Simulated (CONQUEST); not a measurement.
InP under changes of volume

One of the cells (25.167 Å³/atom); the others are scaled copies at fixed shape and fractional positions:

```
In P
1.0
     4.14435    0.00000    0.00000
     0.00000    4.14435    0.00000
     0.00000    0.00000    5.86100
In P
2 2
Cartesian
  0.0000 0.0000 0.0000
  2.0722 2.0722 2.9305
  0.0000 2.0722 1.4652
  2.0722 0.0000 4.3957
```

| Item | Value |
| --- | --- |
| Program | CONQUEST 1.3 |
| Functional | LDA |
| Potentials or basis | PseudoDojo NC LDA, DZP, grid of 40 × 40 × 60 points |
| k mesh | 7 × 7 × 5 |
| Occupations | fermi-dirac, width 0.05 eV |
| Spin | no spin polarisation |

```csv
volume (Å³/atom),energy over the lowest point (meV/atom),pressure (GPa),gap on the mesh (eV)
23.657,?,?,?
24.160,4.53,2.2,0.78
24.663,0.00,0.6,0.65
25.167,0.21,-0.8,0.53
25.670,4.76,-2.1,0.41
26.173,13.22,-3.3,0.30
26.677,25.17,-4.3,0.18
```

Q: What does the run at 23.657 Å³/atom give?

A: Energy over the lowest point 14.39 meV/atom; pressure 4.1 GPa; gap on the mesh 0.91 eV.

Worked out: A Birch-Murnaghan fit of order 3 (a polynomial in V^(-2/3)) to the other rows has its minimum at 24.89 Å³/atom with B0 = V·E''(V) = 72 GPa and B' = 4.1. It gives 14.39 meV/atom at 23.657 Å³/atom, against the run's 14.39, and -dE/dV = 4.0 GPa, against 4.1. A straight line through the other rows of the gap, of slope -6.01 eV per unit of ln V, extrapolates to 0.90 eV, against the run's 0.91.

Energies are extrapolated to zero smearing.

Caveats: spin-orbit coupling is left out, which moves the levels of the heavy elements; an odd mesh through Γ misses points on the zone boundary, where band edges often lie; the basis of atomic orbitals isn't converged, which shifts pressures, moduli and gaps; the run breaks the cell's symmetry a little (some runs).

Timing: 7 timed runs behind this (LDA equation of state) took 35 to 39 s of wall time each (median 37 s), on one thread of AMD EPYC 9R45 (Zen 5). Launch command: `Conquest`. The hosts were shared with other jobs, which can slow a run.
